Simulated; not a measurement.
S on a W site in WS2

Computed with an electronic-structure code, DFT PBE, scalar-relativistic, plane waves, PAW. Settings: 420 eV cutoff, 2×2×2 k-mesh, shifted by half a step, Gaussian smearing of 0.01 eV, collinear spin in charge +1, -1 alone.

Host crystal, relaxed:

```yaml
crystal:
  lattice:
    - [1.59387, 0.92022, 7.47445]
    - [-1.59387, 0.92022, 7.47445]
    - [0.00000, -1.84045, 7.47445]
  atoms:
    - { symbol: W, position: [0.00068, 0.00068, 0.00068] }
    - { symbol: S, position: [0.40407, 0.40407, 0.40407] }
    - { symbol: S, position: [0.26395, 0.26395, 0.26395] }
```

Supercell of 39 atoms, rows in host cell vectors: -2 1 2; 2 -2 1; 1 2 -2. Atoms relax at the host's cell from a start displaced at random by 0.05 Å near the defect, so other minima may exist. The cell is small, so energies carry finite-size errors of tenths of an eV. The host's Kohn–Sham gap is 1.64 eV. Atoms are taken from and returned to the elements' standard states. Charged cells are corrected for image charges with the computed static dielectric tensor (mean 8.8) and aligned with the host's potential at far atoms (alignment terms reach 0.34 eV). No band-filling term is added, and the Fermi level counts from the host's valence band top.

Spin-orbit coupling is left out, which matters for the bands and energies of heavy elements. Starting moments were lost in some runs.

Defect: S on a W site at (0.001, 0.001, 0.001) of the host cell.

Q: What is the formation energy of the neutral defect?

A: 5.99 eV.

Q: Does the neutral defect carry a moment, and how do its surroundings relax?

A: The neutral run had no spin polarisation, so a moment wasn't tested. The nearest neighbours before are 6 S at 2.42 Å; after relaxation the atoms near the site are 2 S at 2.31 Å, 2 S at 2.32 Å, 1 W at 2.60 Å, 1 W at 2.61 Å; the largest move is 0.78 Å.

Q: Charges +1, 0, -1 were computed. Which is stable where in the gap?

A: Among the charges computed the stable one is 0 at the valence band top, changing to -1 at 1.02 eV. In charge +1 the extra carrier would gain by moving to a band edge of the host, so it isn't bound in the gap. In charge +1, -1 the cell has partly filled bands: a level of the defect may be part filled, the carrier may sit in the host's bands, or levels may cross between the k points, so transitions that involve it are doubtful. Levels between neighbouring charges: (+1/0) -0.09 eV, (0/-1) 1.02 eV.

Run times: 6 of the runs behind this took 3.5 s to 3.1 min of wall time each (median 98 s), on 1 to 10 threads of Intel Xeon 6975P-C (Granite Rapids) or Intel Xeon Platinum 8259CL (Skylake/Cascade Lake), where recorded. Of these: PBE single point, 8.5 s on 4 threads; PBE relaxation (3 runs), 2.8 to 3.1 min each on 4 threads. Launch command of the longest: `dft run input.yaml --threads 4 --pin off --max-ram 10240MiB --backend cpu --events-out ev --progress --plain --runs-dir out`. The times give a sense of scale, and aren't a controlled comparison. Some machines were shared with other jobs. The program was a development build.
